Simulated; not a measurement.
**TiAs: the effect of functional**

The system is TiAs.

```
As Ti
1.0
     3.63045    0.00000    0.00000
    -1.81522    3.14406    0.00000
     0.00000    0.00000    5.94226
As Ti
2 2
Direct
  0.33333 0.66667 0.25000
  0.66667 0.33333 0.75000
  0.00000 0.00000 0.00000
  0.00000 0.00000 0.50000
```

The cell is a database's computed one.

The cell isn't the ideal one: volume scaled by 0.96.

Alike in all runs:

- Program: an electronic-structure code
- Task: single point
- Potentials or basis: built-in PAW
- k mesh: 8 × 8 × 5
- Occupations: fermi-dirac, width 0.05 eV
- Spin: no spin polarisation

```csv
functional,cutoff,pressure (GPa)
LDA,420 eV (not typed: the program's choice for these potentials),-1.9
PBEsol,420 eV (not typed: the program's choice for these potentials),?
r2SCAN,500 eV (not typed: the program's choice for these potentials),5.5
```

Task: What does the run with functional PBEsol give?

Result: Pressure 1.6 GPa.

Caveats: the PAW data sets come from PBE, with cores solved anew for the run's functional, which leaves a small shift of forces and pressure.

Wall-clock times with 4 atoms in the input: LDA single point, 2.7 s; PBEsol single point, 3.2 s; r2SCAN single point, 6.9 s. They ran on 2 threads of Intel Xeon at 2.7 GHz. This isn't a like-for-like benchmark. The hosts were shared with other jobs. The program was a development build.
